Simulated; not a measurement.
Crystal: InCo3N.

```
In Co N
1.0
     3.82710    0.00000    0.00000
     0.00000    3.82710    0.00000
     0.00000    0.00000    3.82710
In Co N
1 3 1
Cartesian
  0.0000 0.0000 0.0000
  0.0000 1.9136 1.9136
  1.9136 0.0000 1.9136
  1.9136 1.9136 0.0000
  1.9136 1.9136 1.9136
```

The cell comes from a database or a generator and needn't be the stable form of this composition.

Alike in all runs: program unnamed; functional PBE; potentials or basis built-in PAW; cutoff 420 eV (not typed: the program's choice for these potentials); k mesh 6 × 6 × 6; occupations fermi-dirac, width 0.05 eV.

Starts and where they ended:

| start | free energy over the lowest (meV/atom) | net moment (μB) | site or absolute moments (μB) | gap |
| --- | --- | --- | --- | --- |
| collinear spin, ferromagnetic start of up to 1 μB; fixed moment 3 | 0.0 | 3.00 | In -0.04; Co +0.95; N +0.12 | - |
| collinear spin, ferromagnetic start of up to 4 μB; fixed moment 12 | 2746.3 | 12.00 | In +0.56; Co +2.74; N +0.89 | - |
| collinear spin, ferromagnetic start of up to 2.5 μB; fixed moment 7.5 | 720.8 | 7.50 | In +0.17; Co +2.05; N +0.41 | - |
| collinear spin, ferromagnetic start of up to 0.5 μB; fixed moment 1.5 | 16.1 | 1.50 | In -0.02; Co +0.49; N +0.05 | - |
| collinear spin, program default start; fixed moment 0 | 34.1 | 0.00 | - | - |
| collinear spin, ferromagnetic start of up to 3 μB; fixed moment 9 | 1187.8 | 9.00 | In +0.28; Co +2.31; N +0.61 | - |
| collinear spin, ferromagnetic start of up to 1.5 μB; fixed moment 4.5 | 120.2 | 4.50 | In +0.02; Co +1.36; N +0.18 | - |
| collinear spin, ferromagnetic start of up to 2 μB; fixed moment 6 | 369.7 | 6.00 | In +0.08; Co +1.73; N +0.29 | - |

All polarised runs hold their moment fixed, so the table maps the energy against it. A still lower state may exist.

Caveats: the total moment is fixed, so each spin has its own Fermi level.

Timing: 8 timed runs behind this (PBE single point; inputs of 5 atoms) took 2.9 to 5.7 s of wall time each (median 5.2 s), on 2 threads of Intel Xeon Platinum 8259CL (Skylake/Cascade Lake). Launch command: `dft run input.yaml --threads 2 --pin off --max-ram 5632MiB --backend cpu --events-out ev --progress --plain --runs-dir out`. The hosts were shared, and the program was a development build.
